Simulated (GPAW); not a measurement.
Write an ASE script for GPAW 26.7.0 that does the following.

```
Task                : equation of state
Functional          : RPBE
Potentials or basis : the program's PAW data sets (release 1.2.1) made for this functional
Cutoff              : 800 eV
Basis               : pw
k mesh              : 10 × 10 × 10
Occupations         : fermi-dirac, width 0.05 eV
Spin                : no spin polarisation
Maxiter             : 150
Eos scales          : [0.94, 0.96, 0.98, 1.0, 1.02, 1.04, 1.06]
```

SiC (Moissanite 3C):

```
CELL_PARAMETERS angstrom
0.00000 2.17900 2.17900
2.17900 0.00000 2.17900
2.17900 2.17900 0.00000
ATOMIC_POSITIONS crystal
Si 0.00000 0.00000 0.00000
C 0.75000 0.75000 0.75000
```

The input as run:

run.py

```python
from ase import Atoms
from ase.eos import EquationOfState
from ase.io import Trajectory
from ase.units import GPa
from gpaw import GPAW, PW

atoms = Atoms(['Si', 'C'],
              cell=[[0.0, 2.179, 2.179],
                    [2.179, 0.0, 2.179],
                    [2.179, 2.179, 0.0]],
              scaled_positions=[[0.0, 0.0, 0.0],
                                [0.75, 0.75, 0.75]],
              pbc=True)

traj = Trajectory('eos.traj', 'w')
volumes, energies = [], []
for x in [0.94, 0.96, 0.98, 1.0, 1.02, 1.04, 1.06]:
    a = atoms.copy()
    a.set_cell(atoms.cell * x**(1 / 3), scale_atoms=True)
    calc = GPAW(mode=PW(800),
                xc='RPBE',
                kpts={'size': (10, 10, 10), 'gamma': True},
                occupations={'name': 'fermi-dirac', 'width': 0.05},
                nbands=11,
                convergence={'density': 1e-05, 'energy': 1e-05},
                maxiter=150,
                txt=f'eos-{x:.2f}.txt')
    a.calc = calc
    energies.append(a.get_potential_energy(force_consistent=True))
    volumes.append(a.get_volume())
    p = -a.get_stress()[:3].mean() / GPa
    calc.write(f'eos-{x:.2f}.gpw')
    traj.write(a)
    print(f'{x:.2f} {volumes[-1]:10.4f} A^3 {energies[-1]:14.6f} eV {p:9.3f} GPa', flush=True)

v0, e0, B = EquationOfState(volumes, energies, eos='birchmurnaghan').fit()
print(f'V0 = {v0:.4f} A^3, E0 = {e0:.6f} eV, B0 = {B / GPa:.2f} GPa')
```

Potentials or basis: the program's PAW data sets (release 1.2.1) made for this functional, pw.

Launch:

```sh
$ OMP_NUM_THREADS=1 python run.py
```

Results of the run:

```json
{"Equilibrium volume": "10.73 Å³/atom", "Bulk modulus": "204 GPa", "Pressure derivative of the bulk modulus": "3.9"}
```

Run time: 62 s on 1 thread of Intel(R) Xeon(R) Platinum 8488C (Sapphire Rapids) (shared host), peak memory 0.22 GiB.
